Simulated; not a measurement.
**AgO, one cell by several methods**

```
CELL_PARAMETERS angstrom
0.00000 2.40800 2.40800
2.40800 0.00000 2.40800
2.40800 2.40800 0.00000
ATOMIC_POSITIONS crystal
Ag 0.00000 0.00000 0.00000
O 0.75000 0.75000 0.75000
```

Atoms are numbered in the order listed.

Conventional cell: a = 4.816 Å, b = 4.816 Å, c = 4.816 Å, α = 90.00°, β = 90.00°, γ = 90.00°. Ag (atom 1) is surrounded by 4 O at 2.09 Å. O (atom 2) has 4 Ag at 2.09 Å as nearest neighbours.

The cell comes from COD entry 7109246, which wasn't checked; take it as a given geometry.

Levels of theory: DFT, PBE, PAW with the program's default frozen-core files, scalar-relativistic; DFT, PBE, all-electron LAPW, scalar-relativistic.

For PAW: a Γ-centred 9×9×9 k mesh, Fermi–Dirac smearing of 0.02 eV, cutoff 420 eV, no spin polarisation. LAPW targets a basis error of 0.5 meV/atom. The runs share mesh, smearing and spin set-up. Plane-wave (PAW) pressures include the program's estimate of the Pulay term.

Stress and pressure are positive in compression.

Levels count from the Fermi level.

PAW results:

```tsv
quantity	PAW
pressure (GPa)	17.88
highest filled level at X (eV)	-1.422
lowest empty level at X (eV)	6.133
highest filled level at L (eV)	-0.032
lowest empty level at L (eV)	5.577
highest filled level at U (eV)	-0.819
lowest empty level at U (eV)	7.297
```

(1) What does full-potential LAPW give for the same quantities?

Results:

(1) 
| quantity | LAPW |
| --- | --- |
| pressure (GPa) | 17.98 |
| highest filled level at X (eV) | -1.422 |
| lowest empty level at X (eV) | 6.134 |
| highest filled level at L (eV) | -0.032 |
| lowest empty level at L (eV) | 5.576 |
| highest filled level at U (eV) | -0.818 |
| lowest empty level at U (eV) | 7.297 |

Of two timed runs behind this (inputs of 2 atoms), the shorter took 18 s of wall time and the longer 26 s, on one thread (processor not recorded). The program was a development build.
